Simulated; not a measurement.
# ZrN: strain energy, fitted

ZrN, P6_3/mmc, a = 3.163 Å, c = 5.440 Å. This isn't the usual stable structure of the compound. The program: PBEsol, PAW, 420 eV, Γ-centred 18×18×10 mesh on 4 atoms, Gaussian smearing 0.10 eV; no spin polarisation. Series: biaxial strain in the a-b plane, c and atoms relaxed; x is the strain in per cent. y is the free energy over the unstrained cell, V0 = 11.785 Å³/atom.

| x (%) | y (meV/atom) |
| --- | --- |
| -6.0 | ? |
| -4.0 | 73.01 |
| -2.0 | 17.64 |
| 0.0 | 0.00 |
| 2.0 | 17.06 |
| 4.0 | 65.93 |
| 6.0 | 143.91 |

Fit y = c2 x² + c3 x³ to the other rows, turn c2 into a modulus, and predict the missing energy.

Least squares on the rows shown. y = 4.3379 x² − 0.056475 x³. In eV per unit strain² c2 is 43.38; M is the biaxial modulus (E = M V0 ε²): 43.38 × 160.2 / (11.785) = 590 GPa. At x = -6.0 the fit asked for gives 168.36 meV/atom. The run gave 167.76 meV/atom, so the fit is 0.60 meV/atom too high, 0.36 % of the span of the series, against an rms of 0.12 meV/atom on the fitted rows. The row lies outside the fitted range. With a term in x⁴ added, a fit to the same known rows predicts 167.75 meV/atom, so most of the miss is curvature that the known rows already hold.

Wall-clock times with 4 atoms in the input, where recorded: PBEsol single point, 5 s on one thread of Intel Xeon 6975P-C (Granite Rapids); PBEsol cell relaxation (6 runs), 26 to 58 s each on one thread of AMD EPYC 7R13 (Zen 3). The times give a sense of scale, and aren't a controlled comparison. The hosts were shared with other jobs. The program was a development build.
